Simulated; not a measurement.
BIr:

```xyz
2
Lattice="3.0421 0.0000 0.0000 -1.5211 2.6345 0.0000 0.0000 0.0000 2.7030" Properties=species:S:1:pos:R:3 pbc="T T T"
Ir    1.5211    0.8782    0.0000
B     0.0000    0.0000    1.3515
```

The cell comes from a database or a generator and needn't be the stable form of this composition.

```yaml
Program: an electronic-structure code
Task: relaxation of cell and atoms
Functional: HF
Potentials_or_basis: built-in PAW
Cutoff: "420 eV (not typed: the program's choice for these potentials)"
k_mesh: 5 × 5 × 5
Occupations: fermi-dirac, width 0.05 eV
Spin: no spin polarisation
```

At the start: volume 10.83 Å³/atom.

Q: How do energy, volume and symmetry change on relaxing?

A: It ends after 6 steps and the volume is 10.73 Å³/atom (-1.0 %); space group P-6m2 (No. 187, to 0.05 Å).

Step by step:
```
step  energy change (eV)  largest force (eV/Å)  volume (Å³)
   1              0.0000                0.0000        21.66
   2             -0.0203                0.0000        21.54
   3             -0.0225                0.0000        21.51
   4             -0.0226                0.0000        21.46
   5             -0.0226                0.0000        21.46
   6             -0.0226                0.0000        21.46
```

Final structure:
```yaml
crystal:
  lattice:
    - [3.00404, 0.00000, 0.00000]
    - [-1.50202, 2.60157, 0.00000]
    - [0.00000, 0.00000, 2.74547]
  atoms:
    - { symbol: Ir, position: [0.66667, 0.33333, 0.00000] }
    - { symbol: B, position: [0.00000, 0.00000, 0.50000] }
```

Caveat: the k mesh is coarse (spacing up to 0.48 Å⁻¹), so the values aren't converged, least of all with exact exchange; the plane-wave basis is chosen anew once the cell has moved, so the energies of steps on either side of that aren't comparable; the PAW data sets come from PBE, with cores solved anew for the run's functional, which leaves a small shift of forces and pressure.

Run time: the HF cell relaxation behind this (2 atoms in its input) needed 44 s (wall time) on one NVIDIA H100 GPU, with 2 threads of AMD EPYC 7R13 (Zen 3). The host was shared with other jobs. The program was a development build.
